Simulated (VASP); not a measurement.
# Phonons at the zone centre: which k mesh is enough?

VASP 6.6.1, phonons at the zone centre with PBEsol. Wanted: optical modes within 2 cm⁻¹.

For each material the setting was tightened step by step while the others stayed fixed. A value counts as enough if it and every tighter one keep the quantity within half of the tolerance of the tightest run.

| Material | k mesh (largest spacing, 1/Å) |
|---|---|
| PbTe (Fm-3m) | 7 × 7 × 7 (0.24) |
| TlBr (Pm-3m) | 6 × 6 × 6 (0.27) |
| GaAs (F-43m) | 6 × 6 × 6 (0.32) |
| C (Fd-3m) | 8 × 8 × 8 (0.38) |
| SrCl₂ (Fm-3m) | 4 × 4 × 4 (0.39) |
| BN (F-43m) | 6 × 6 × 6 (0.50) |

The spacing is the largest over the three reciprocal axes, with the factor 2π.

## The tuned input of one series: TlBr (Pm-3m), phonons at the zone centre

PBEsol, zone-centre phonons; PAW potentials Tl_d, Br (PBE set).

INCAR:
```
PREC = Accurate
ENCUT = 270
EDIFF = 1E-6
ISMEAR = 0
SIGMA = 0.02
LREAL = False
LASPH = True
ALGO = Normal
NELM = 120
LWAVE = False
LCHARG = False
GGA = PS
IBRION = 6
NFREE = 2
POTIM = 0.015
NSW = 1
ISIF = 2
KPAR = 2
ADDGRID = False
```

KPOINTS:
```
Automatic mesh
0
Gamma
  6 6 6
  0 0 0
```

POSCAR:
```
TlBr
1.0
    3.9136308549      0.0000000000      0.0000000000
    0.0000000000      3.9136308549      0.0000000000
    0.0000000000      0.0000000000      3.9136308549
Tl Br
1 1
Direct
    0.0000000000      0.0000000000      0.0000000000
    0.5000000000      0.5000000000      0.5000000000
```

Commands:
```
cat potpaw_PBE.64/Tl_d/POTCAR potpaw_PBE.64/Br/POTCAR > POTCAR
mpirun -np 2 vasp_std > vasp.out
```

Cost: 6 timed runs behind this (PBEsol relaxation; inputs of 2 to 3 atoms) needed 2.6 to 11 min of wall time each (median 5 min), on 2 to 4 MPI ranks of various AMD EPYC and Intel Xeon processors. The hosts were shared, so the times are rough.
